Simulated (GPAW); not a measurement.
Runs of GPAW 26.7.0 on Co. The structure is hexagonal, space group P6_3/mmc (No. 194). The conventional cell has a = 2.472 Å, b = 2.472 Å, c = 4.021 Å, α = 90.00°, β = 90.00°, γ = 120.00°. Around Co (site symmetry -6m2) lie 12 Co at 2.47 Å. 

| task | level | potentials or basis | U | cell | cutoff (eV) | maxiter | optimizer | fmax | max steps | target pressure | other keys | gap on the mesh (eV) | pressure (GPa) | moment (μB) |
| --- | --- | --- | --- | --- | --- | --- | --- | --- | --- | --- | --- | --- | --- | --- |
| relaxation of cell and atoms | revPBE+D3 | the program's PAW data sets (release 1.2.1) made for this functional, pw | - | relaxed | 600 | 150 | FIRE | 0.02 eV/Å | 40 | - | - | none | 0.1 | (c) |
| single point | PBE | GPAW PAW data sets (gpaw-data 1.2.1), pw | - | as given | 500 | 80 | - | - | - | - | several, not listed | none | -2.5 | 3.07 |
| relaxation of cell and atoms | RPBE+D4 | the program's PAW data sets (release 1.2.1) made for this functional, pw | - | relaxed to 2 GPa | 600 | 150 | FIRE | 0.02 eV/Å | 100 | 2 GPa | - | none | 2.2 | 3.07 |
| band structure | SOGGA | PAW data sets generated in the run's folder for this functional, pw | - | as given | 600 | 150 | - | - | - | - | - | - | -6.8 | 3.07 |
| band structure | LDA+U | the program's PAW data sets (release 1.2.1) made for this functional, pw | Co d U = 7 eV | as given | 600 | 150 | - | - | - | - | - | - | (b) | 4.01 |
| band structure | LDA | the program's PAW data sets (release 1.2.1) made for this functional, pw | - | as given | 600 | 150 | - | - | - | - | - | - | -14.7 | 3.04 |
| band structure | BP86 | PAW data sets generated in the run's folder for this functional, pw | - | as given | 600 | 150 | - | - | - | - | - | - | 3.7 | (a) |

Alike in all rows: spin collinear, ferromagnetic start; k mesh 9 × 9 × 5; smearing fermi-dirac 0.05 eV.

Q: Estimate the missing entries.

A: (a) 3.05; (b) -1.2; (c) 3.06.

Caveats: each step starts from the last one's moments, so a moment once lost doesn't come back (some runs); the real-space grid changes only in steps as the cell moves (some runs); pairwise dispersion overbinds metals, which lowers pressure and volume (some runs); the cutoff is short for stress and forces, so pressures can be off by a GPa or more (some runs); the U is typed as a test and isn't derived for this compound (some runs).

A gap of «none» marks a metal or a gap under the smearing width.

Wall time of the runs with 2 atoms in the input: PBE single point, 26 s; LDA band structure, 40 s; BP86 band structure, 62 s; SOGGA band structure, 65 s; revPBE+D3 cell relaxation, 2.3 min; LDA+U band structure, 2.3 min; RPBE+D4 cell relaxation, 3.2 min. They ran on one thread of Arm Neoverse V1 or Arm Neoverse V2. Each time covers all that its run computed. The hosts were shared, so the times are rough.
